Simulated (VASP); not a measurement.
# EuS (Fm-3m) in VASP: notebook

The runs below take EuS through single point, with PBE, PBEsol.

Program: VASP 6.6.1. These are calculated values, not measurements. Logs are shortened: lines on timing, memory, paths and dates and some standing lists are left out, and cuts for length are marked.

**What was measured.**

“Crystal-field mediated electronic transitions of EuS up to 35 GPa”, 2022, pmc:8786971 reports, for a powder of EuS at 300 K: band gap 1.72 eV (optical).

The results are compared with them further down.

### Step 1. The structure

It takes space group Fm-3m (No. 225, cubic). The conventional cell has a = 5.957 Å, b = 5.957 Å, c = 5.957 Å, α = 90.00°, β = 90.00°, γ = 90.00°. Around Eu (site symmetry m-3m) lie 6 S at 2.98 Å. S (site symmetry m-3m) is surrounded by 6 Eu at 2.98 Å.

### Step 2. Single point, PBE, collinear spin, ferromagnetic start

Contents of INCAR:

```
SYSTEM = EuS
PREC = Accurate
ENCUT = 520
EDIFF = 1E-7
ISMEAR = -1
SIGMA = 0.05
LREAL = .FALSE.
LASPH = .TRUE.
NELM = 120
ALGO = Normal
ISIF = 2
LWAVE = .FALSE.
LCHARG = .FALSE.
ISPIN = 2
MAGMOM = 7 0
LORBIT = 11
LMAXMIX = 6
GGA = PE
NBANDS = 22
```

Contents of KPOINTS:

```
regular mesh
0
G
  8 8 8
  0 0 0
```

Contents of POSCAR:

```
EuS
1.0
    0.0000000000      2.9785000000      2.9785000000
    2.9785000000      0.0000000000      2.9785000000
    2.9785000000      2.9785000000      0.0000000000
Eu S
1 1
Direct
    0.0000000000      0.0000000000      0.0000000000
    0.5000000000      0.5000000000      0.5000000000
```

Potentials or basis: VASP PAW PBE potentials, release 64 (Eu, S).

Launch:

```sh
> cat potpaw_PBE.64/Eu/POTCAR potpaw_PBE.64/S/POTCAR > POTCAR
> mpirun -np 1 vasp_std > vasp.out
```

OUTCAR:

```text
SYSTEM = EuS
   PREC = Accurate
   ENCUT = 520
   EDIFF = 1E-7
   ISMEAR = -1
   LREAL = .FALSE.
   LASPH = .TRUE.
   NELM = 120
   ISIF = 2
   ISPIN = 2
   LORBIT = 11
   GGA = PE

 ion  position               nearest neighbor table
   1  0.000  0.000  0.000-   2 2.98   2 2.98   2 2.98   2 2.98   2 2.98   2 2.98
   2  0.500  0.500  0.500-   1 2.98   1 2.98   1 2.98   1 2.98   1 2.98   1 2.98

  LATTYP: Found a face centered cubic cell.
 ALAT       =     5.9570000000

  Lattice vectors:

 A1 = (   0.0000000000,   2.9785000000,   2.9785000000)
 A2 = (   2.9785000000,   0.0000000000,   2.9785000000)
 A3 = (   2.9785000000,   2.9785000000,   0.0000000000)

Analysis of symmetry for initial positions (statically):
=====================================================================
 Subroutine PRICEL returns:
 Original cell was already a primitive cell.

 Routine SETGRP: Setting up the symmetry group for a
 face centered cubic supercell.

 Subroutine GETGRP returns: Found 48 space group operations
 (whereof 48 operations were pure point group operations)
 out of a pool of 48 trial point group operations.

The static configuration has the point symmetry O_h .

Analysis of symmetry for dynamics (positions and initial velocities):
=====================================================================
 Subroutine PRICEL returns:
 Original cell was already a primitive cell.

 Routine SETGRP: Setting up the symmetry group for a
 face centered cubic supercell.

 Subroutine GETGRP returns: Found 48 space group operations
 (whereof 48 operations were pure point group operations)
 out of a pool of 48 trial point group operations.

The dynamic configuration has the point symmetry O_h .

Analysis of structural, dynamic, and magnetic symmetry:
=====================================================================
 Subroutine PRICEL returns:
 Original cell was already a primitive cell.

 Routine SETGRP: Setting up the symmetry group for a
 face centered cubic supercell.

 Subroutine GETGRP returns: Found 48 space group operations
 (whereof 48 operations were pure point group operations)
 out of a pool of 48 trial point group operations.

The overall configuration has the point symmetry O_h .

 Subroutine INISYM returns: Found 48 space group operations
 (whereof 48 operations are pure point group operations),
 and found     1 'primitive' translations

----------------------------------------------------------------------------------------

                                     Primitive cell

  volume of cell :      52.8473

  direct lattice vectors                    reciprocal lattice vectors
     0.000000000  2.978500000  2.978500000    -0.167869733  0.167869733  0.167869733
     2.978500000  0.000000000  2.978500000     0.167869733 -0.167869733  0.167869733
     2.978500000  2.978500000  0.000000000     0.167869733  0.167869733 -0.167869733

  length of vectors
     4.212235096  4.212235096  4.212235096     0.290758907  0.290758907  0.290758907

  position of ions in fractional coordinates (direct lattice)
     0.000000000  0.000000000  0.000000000
     0.500000000  0.500000000  0.500000000

  ion indices of the primitive-cell ions
   primitive index   ion index
                 1           1
                 2           2

----------------------------------------------------------------------------------------

 KPOINTS: regular mesh

Automatic generation of k-mesh.
 Grid dimensions read from file:
 generate k-points for:    8    8    8

 Generating k-lattice:

  Cartesian coordinates                     Fractional coordinates (reciprocal lattice)
    -0.020983717  0.020983717  0.020983717     0.125000000  0.000000000  0.000000000
     0.020983717 -0.020983717  0.020983717     0.000000000  0.125000000  0.000000000
     0.020983717  0.020983717 -0.020983717     0.000000000  0.000000000  0.125000000

  Length of vectors
     0.036344863  0.036344863  0.036344863

  Shift w.r.t. Gamma in fractional coordinates (k-lattice)
     0.000000000  0.000000000  0.000000000

 Subroutine IBZKPT returns following result:
 ===========================================

 Found     29 irreducible k-points:

 Following reciprocal coordinates:
            Coordinates               Weight
  0.000000  0.000000  0.000000      1.000000
  0.125000  0.000000  0.000000      8.000000
  0.250000  0.000000  0.000000      8.000000
  0.375000  0.000000  0.000000      8.000000
  0.500000  0.000000  0.000000      4.000000
  0.125000  0.125000  0.000000      6.000000
[... 21 lines left out ...]
 -0.375000  0.500000  0.125000     12.000000
 -0.250000  0.500000  0.250000      6.000000
   k-points           NKPTS =     29   k-points in BZ     NKDIM =     29   number of bands    NBANDS=     22
   number of dos      NEDOS =    301   number of ions     NIONS =      2
   total plane-waves  NPLWV =  32768
   dimension x,y,z NGX =    32 NGY =   32 NGZ =   32
   dimension x,y,z NGXF=    64 NGYF=   64 NGZF=   64
   ions per type =               1   1
   NGX,Y,Z   is equivalent  to a cutoff of  12.63, 12.63, 12.63 a.u.
   NGXF,Y,Z  is equivalent  to a cutoff of  25.26, 25.26, 25.26 a.u.
 SYSTEM =  EuS
   PREC   = accura    normal or accurate (medium, high low for compatibility)
   ISTART =      0    job   : 0-new  1-cont  2-samecut
   ICHARG =      2    charge: 1-file 2-atom 10-const
   ISPIN  =      2    spin polarized calculation?
   LNONCOLLINEAR =      F non collinear calculations
   LSORBIT =      F    spin-orbit coupling
   LASPH  =      T    aspherical Exc in radial PAW
   ENCUT  =  520.0 eV  38.22 Ry    6.18 a.u.   7.83  7.83  7.83*2*pi/ulx,y,z
   NELM   =    120;   NELMIN=  2; NELMDL= -5     # of ELM steps
   EDIFF  = 0.1E-06   stopping-criterion for ELM
   LREAL  =      F    real-space projection
   EDIFFG = 0.1E-05   stopping-criterion for IOM
   NSW    =      0    number of steps for IOM
   IBRION =     -1    ionic relax: 0-MD 1-quasi-New 2-CG
   NFREE  =      0    steps in history (QN), initial steepest desc. (CG)
   ISIF   =      2    stress and relaxation
   ISYM   =      2    0-nonsym 1-usesym 2-fastsym
   POTIM  = 0.5000    time-step for ionic-motion
   TEBEG  =    0.0;   TEEND  =   0.0 temperature during run
   PSTRESS=    0.0 pullay stress
   NELECT =      23.0000    total number of electrons
   NUPDOWN=      -1.0000    fix difference up-down
   EMIN   =  10.00;   EMAX   =-10.00  energy-range for DOS
   EFERMI =   0.00;   METHOD = LEGACY
   ISMEAR =    -1;   SIGMA  =   0.05  broadening in eV -4-tet -1-fermi 0-gaus
   EFERMI_NEDOS =   21; number of points for ismear=-14 and -15
   IALGO  =     38    algorithm
   IMIX   =      4    mixing-type and parameters
     AMIX     =   0.40;   BMIX     =  1.00
     AMIX_MAG =   1.60;   BMIX_MAG =  1.00
  volume/ion in A,a.u.               =      26.42       178.32
  Fermi-wavevector in a.u.,A,eV,Ry     =   1.240633  2.344456 20.941667  1.539169
  Thomas-Fermi vector in A             =   2.375065
   LORBIT       =     11    0 simple, 1 ext, 2 COOP (PROOUT), +10 PAW based schemes
   GGA     = PE    functional components
   LHFCALC =     F    Hartree Fock is set to
   AEXX    =    0.0000 exact exchange contribution
   IVDW    =     0    specifies the selected vdW correction
   LEPSILON=     F    determine dielectric tensor
   LRPA    =     F    only Hartree local field effects (RPA)
 spin polarized calculation
  energy-cutoff  :      520.00
  volume of cell :       52.85
 maximum number of plane-waves:      1436
   NGX = 15   NGY = 15   NGZ = 15

 number of electron      23.0000004 magnetization       6.9786141

 Free energy of the ion-electron system (eV)
  ---------------------------------------------------
  ext. energy  EPLUGINS =         0.00000000
  ---------------------------------------------------
  free energy    TOTEN  =       -19.90148286 eV

  energy without entropy =      -19.89078108  energy(sigma->0) =      -19.89613197

 E-fermi :   4.3179     XC(G=0):  -9.6367

 val. band max:        4.2542111980   @ k =   0.1250   0.1250   0.0000
 cond. band min:       4.3398750864   @ k =   0.3750   0.3750   0.0000
 fundamental gap:      0.0856638884
 Fermi energy:         4.3178805486

 spin component 1

 k-point     1 :       0.0000    0.0000    0.0000
  band No.  band energies     occupation
      1     -37.2198      1.00000
      2     -15.9317      1.00000
      3     -15.9317      1.00000
      4     -15.9317      1.00000
      5      -9.1814      1.00000
      6       1.5217      1.00000
[... 14 lines left out ...]
     21       6.2315      0.00000
     22      11.6575      0.00000

 k-point     2 :       0.1250    0.0000    0.0000
  band No.  band energies     occupation
      1     -37.2180      1.00000
      2     -15.9830      1.00000
      3     -15.9354      1.00000
      4     -15.9354      1.00000
      5      -9.0633      1.00000
      6       0.9705      1.00000
[... 14 lines left out ...]
     21       6.8001      0.00000
     22      12.2506      0.00000

 k-point     3 :       0.2500    0.0000    0.0000
  band No.  band energies     occupation
      1     -37.2134      1.00000
      2     -16.1020      1.00000
      3     -15.9442      1.00000
      4     -15.9442      1.00000
      5      -8.7732      1.00000
      6      -0.0180      1.00000
[... 14 lines left out ...]
     21       8.1001      0.00000
     22      12.7885      0.00000
[... 601 lines left out ...]
 k-point    28 :      -0.3750    0.5000    0.1250
  band No.  band energies     occupation
      1     -37.2028      1.00000
      2     -16.1444      1.00000
      3     -16.0452      1.00000
      4     -16.0369      1.00000
      5      -8.7032      1.00000
      6       0.3074      1.00000
[... 14 lines left out ...]
     21       8.9657      0.00000
     22      11.6310      0.00000

 k-point    29 :      -0.2500    0.5000    0.2500
  band No.  band energies     occupation
      1     -37.2028      1.00000
      2     -16.0950      1.00000
      3     -16.0950      1.00000
      4     -16.0492      1.00000
      5      -8.6106      1.00000
      6       0.1913      1.00000
[... 14 lines left out ...]
     21      11.4389      0.00000
     22      12.3581      0.00000
 Fermi energy:         4.3178805486

 spin component 2

 k-point     1 :       0.0000    0.0000    0.0000
  band No.  band energies     occupation
      1     -34.1366      1.00000
      2     -13.6747      1.00000
      3     -13.6747      1.00000
      4     -13.6747      1.00000
      5      -9.1768      1.00000
      6       1.6709      1.00000
[... 14 lines left out ...]
     21       9.0294      0.00000
     22      12.8245      0.00000

 k-point     2 :       0.1250    0.0000    0.0000
  band No.  band energies     occupation
      1     -34.1340      1.00000
      2     -13.7583      1.00000
      3     -13.6791      1.00000
      4     -13.6791      1.00000
      5      -9.0346      1.00000
      6       1.1420      1.00000
[... 14 lines left out ...]
     21       9.0728      0.00000
     22      13.3566      0.00000

 k-point     3 :       0.2500    0.0000    0.0000
  band No.  band energies     occupation
      1     -34.1276      1.00000
      2     -13.9447      1.00000
      3     -13.6894      1.00000
      4     -13.6894      1.00000
      5      -8.6982      1.00000
      6       0.1896      1.00000
[... 14 lines left out ...]
     21       9.4070      0.00000
     22      13.8806      0.00000
[... 601 lines left out ...]
 k-point    28 :      -0.3750    0.5000    0.1250
  band No.  band energies     occupation
      1     -34.1130      1.00000
      2     -13.9601      1.00000
      3     -13.8281      1.00000
      4     -13.8266      1.00000
      5      -8.7215      1.00000
      6       0.5740      1.00000
[... 14 lines left out ...]
     21      10.2221      0.00000
     22      12.5566      0.00000

 k-point    29 :      -0.2500    0.5000    0.2500
  band No.  band energies     occupation
      1     -34.1129      1.00000
      2     -13.8937      1.00000
      3     -13.8937      1.00000
      4     -13.8569      1.00000
      5      -8.6003      1.00000
      6       0.3325      1.00000
[... 14 lines left out ...]
     21      12.3383      0.00000
     22      12.9781      0.00000

------------------------ aborting loop because EDIFF is reached ----------------------------------------

  FORCE on cell =-STRESS in cart. coord.  units (eV):
  Direction    XX          YY          ZZ          XY          YZ          ZX
  --------------------------------------------------------------------------------------
  -------------------------------------------------------------------------------------
  Total       -0.9294428     -0.9294428     -0.9294428      0.0000000      0.0000000      0.0000000
  in kB      -28.1780175    -28.1780175    -28.1780175      0.0000000      0.0000000      0.0000000
  external PRESSURE =     -28.1780175 kB  Pullay stress =       0.0000000 kB

 VOLUME and BASIS-vectors are now :
 -----------------------------------------------------------------------------
  energy-cutoff  :      520.00
  volume of cell :       52.85
      direct lattice vectors                 reciprocal lattice vectors
     0.000000000  2.978500000  2.978500000    -0.167869733  0.167869733  0.167869733
     2.978500000  0.000000000  2.978500000     0.167869733 -0.167869733  0.167869733
     2.978500000  2.978500000  0.000000000     0.167869733  0.167869733 -0.167869733

 POSITION                                       TOTAL-FORCE (eV/Angst)
 -----------------------------------------------------------------------------------
      0.00000      0.00000      0.00000         0.000000      0.000000      0.000000
      2.97850      2.97850      2.97850         0.000000     -0.000000     -0.000000
 -----------------------------------------------------------------------------------
    total drift:                                0.000000     -0.000000     -0.000000

  FREE ENERGIE OF THE ION-ELECTRON SYSTEM (eV)
  ---------------------------------------------------
  free  energy   TOTEN  =       -19.9014828610 eV

  energy  without entropy=      -19.8907810803  energy(sigma->0) =      -19.89613197

 total charge

# of ion       s       p       d       f       tot
--------------------------------------------------
    1        2.027   5.757   0.306   6.654  14.744
    2        1.316   2.430   0.000   0.000   3.746
--------------------------------------------------
tot          3.343   8.187   0.306   6.654  18.490

 magnetization (x)

# of ion       s       p       d       f       tot
--------------------------------------------------
    1       -0.015  -0.114   0.092   6.624   6.587
    2       -0.007  -0.065   0.000   0.000  -0.072
--------------------------------------------------
tot         -0.021  -0.179   0.092   6.624   6.515
```

Run time: 53 s. Hardware: 1 thread of Intel Xeon Platinum 8559C (Emerald Rapids), shared host; peak memory 0.24 GiB.

What came out:

| Property | Result |
| --- | --- |
| Free energy | -19.9015 eV |
| Pressure | -2.8 GPa |
| Band gap on the k mesh | none (metal or under the smearing width) |
| Net moment | 6.98 μB per cell |
| Site moments | Eu +6.59; S -0.07 μB |
| Valence electrons inside the program's atomic spheres | Eu 14.74; S 3.75 |

Caveat: spin-orbit coupling is left out, which moves the levels of the heavy elements; a cell with one magnetic atom can't hold antiferromagnetic order, which such compounds often take; without U or exact exchange the f levels are misplaced, which can close gaps and shift moments and volumes.

(Part 1 of 2 ends here.)
